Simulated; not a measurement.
## Cr: what changed settings do

All trials start from this input:

```yaml
crystal:
  lattice:
    - [2.9688993551, 0.0, 0.0]
    - [0.0, 2.9688993551, 0.0]
    - [0.0, 0.0, 2.9688993551]
  atoms:
    - { symbol: Cr, position: [0.0, 0.0, 0.0], spin: -3.0 }
    - { symbol: Cr, position: [0.5, 0.5, 0.5], spin: 3.0 }
basis:
  ecutwfc: 420
kpoints:
  mp_grid: { grid: [6, 6, 6] }
hamiltonian:
  xc: pbe
scf:
  occupations: { method: gaussian, width: 0.1 }
  lower_state_search: "off"
output:
  forces: true
  stress: true
  eigenvalues: true
  populations: true
magnetization:
  spin_polarized: true
```

Command:

```bash
dft run input.yaml --threads 1 --pin off --max-ram 1331MiB --backend cpu --events-out ev --progress --plain --runs-dir out
```

The run converges in 9 SCF iterations on 20 irreducible k-points: pressure -13.78 GPa, no gap, cell moment 0.00 μB.

Settings here are deliberately varied, not converged. Each trial's input is given as a difference from the reference's; energies are extrapolated to zero smearing where there is one, and pressure is positive in compression. Charged cells sit in a uniform background, and their pressures hang on that convention.

Trial 1:

```diff
 hamiltonian:
+  hubbard: { sites: [{ species: Cr, l: d, u_eff: 3.9 }] }
```

The run converges in 10 SCF iterations on 20 irreducible k-points: pressure 41.54 GPa, no gap, cell moment 0.00 μB. It warns that the count of filled bands differs between k-points. Under a U the state reached may not be the lowest.

Trial 2 (volume scaled):

```diff
 crystal:
   lattice:
-    - [2.9688993551, 0.0, 0.0]
-    - [0.0, 2.9688993551, 0.0]
-    - [0.0, 0.0, 2.9688993551]
+    - [3.1636657935, 0.0, 0.0]
+    - [0.0, 3.1636657935, 0.0]
+    - [0.0, 0.0, 3.1636657935]
 basis:
-  ecutwfc: 420
+  ecutwfc: 200
+  ecutrho_ratio: 3
 kpoints:
-  mp_grid: { grid: [6, 6, 6] }
+  mp_grid: { grid: [4, 4, 4] }
 scf:
+  algorithm: density_mixing
+  convergence: { dr2_threshold: "1e-7 eV" }
+  max_iter: 96
 output:
+  efg: {}
```

The run converges in 10 SCF iterations on 10 irreducible k-points: energy 8.81 eV per atom above the reference, pressure -15.12 GPa (unreliable at so low a cutoff), no gap, cell moment 0.00 μB. It warns that the cutoff lies under the recommended one, 420 eV for these potentials; that the SCF threshold is loose for the stress.

Trial 3:

```diff
 kpoints:
-  mp_grid: { grid: [6, 6, 6] }
+  mp_grid: { grid: [2, 2, 2], shift: [0.5, 0.5, 0] }
 hamiltonian:
+  dispersion: rvv10
 scf:
+  max_iter: 76
```

The program refuses the input:

```text
Error: inconsistent input (hamiltonian.dispersion, hamiltonian.xc): `dispersion: rvv10` has no transferable b for PBE exchange — Sabatini et al. (2013) fitted b=6.3 to rPW86, and the PBE refits of Peng & Perdew (2017) are task-dependent (b=6.6 S22 / b=10.0 layered). Use `xc: {exchange: rpw86 …
```

Next try, with these keys changed back:

```diff
 hamiltonian:
-  dispersion: rvv10
```

The run converges in 10 SCF iterations on 2 irreducible k-points: energy 194 meV per atom below the reference, pressure -12.95 GPa, gap on the sampled k-points 1.60 eV (the reference is a metal, so it comes from the sampling or the changed settings), cell moment 0.00 μB. It warns that the mesh lowers the symmetry.

Trial 4:

```diff
 basis:
-  ecutwfc: 420
+  ecutwfc: 270
+  ecutrho_ratio: 8
 scf:
-  occupations: { method: gaussian, width: 0.1 }
+  occupations: { method: cold, width: 0.012 }
```

The run converges in 10 SCF iterations on 20 irreducible k-points: energy 785 meV per atom above the reference, pressure -13.00 GPa, no gap, cell moment 0.00 μB. It warns that the cutoff lies under the recommended one, 420 eV for these potentials; that the state wasn't tested for a lower one.

Trial 5:

```diff
 crystal:
   atoms:
-    - { symbol: Cr, position: [0.0, 0.0, 0.0], spin: -3.0 }
-    - { symbol: Cr, position: [0.5, 0.5, 0.5], spin: 3.0 }
+    - { symbol: Cr, position: [0.0, 0.0, 0.0], spin: 0.5 }
+    - { symbol: Cr, position: [0.5, 0.5, 0.5], spin: -0.5 }
 scf:
+  n_extra_bands: 12
+  max_iter: 70
 magnetization:
-  spin_polarized: true
+  spin_polarized: false
```

The program refuses the input:

```text
Error: inconsistent input (magnetization.spin_polarized): false but per-atom `spin:`, `per_species`, `initial_magnetization`, `magnetic_field`, or `spin_locking` is set
```

Next try, with these keys changed back:

```diff
 crystal:
   atoms:
-    - { symbol: Cr, position: [0.0, 0.0, 0.0], spin: 0.5 }
-    - { symbol: Cr, position: [0.5, 0.5, 0.5], spin: -0.5 }
+    - { symbol: Cr, position: [0.0, 0.0, 0.0], spin: -3.0 }
+    - { symbol: Cr, position: [0.5, 0.5, 0.5], spin: 3.0 }
 magnetization:
-  spin_polarized: false
+  spin_polarized: true
```

The run converges in 9 SCF iterations on 20 irreducible k-points: the reference's energy to 0.01 meV per atom, pressure -13.78 GPa, no gap, cell moment 0.00 μB.

Trial 6 (strained):

```diff
 crystal:
   lattice:
-    - [2.9688993551, 0.0, 0.0]
-    - [0.0, 2.9688993551, 0.0]
-    - [0.0, 0.0, 2.9688993551]
+    - [3.167971995, 0.1637340501, 0.0310021832]
+    - [0.1637340501, 3.2355789414, 0.0534865452]
+    - [0.0310021832, 0.0534865452, 2.9020317588]
```

The run converges in 10 SCF iterations on 112 irreducible k-points: energy 294 meV per atom above the reference, pressure -18.17 GPa, no gap, cell moment 0.00 μB.

Trial 7:

```diff
+total_charge: 0.5
 basis:
-  ecutwfc: 420
+  ecutwfc: 480
```

The run converges in 13 SCF iterations on 20 irreducible k-points: pressure 4.48 GPa (with the neutralising background of the charged cell), no gap, cell moment 0.00 μB.

Trial 8:

```diff
 basis:
-  ecutwfc: 420
+  ecutwfc: 500
 hamiltonian:
-  xc: pbe
+  xc: r2scan
 scf:
-  occupations: { method: gaussian, width: 0.1 }
+  occupations: { method: gaussian }
```

The run converges in 12 SCF iterations on 20 irreducible k-points: pressure -2.22 GPa, no gap, cell moment 0.00 μB. It warns that the state wasn't tested for a lower one.

Wall time of the runs with 2 atoms in the input, where recorded: PBE single point (7 runs), 1.4 to 12 s each; PBE+U single point, 3.5 s; r2SCAN single point, 6.8 s. They ran on one thread (processor not recorded). Each time covers all that its run computed. The program was a development build.
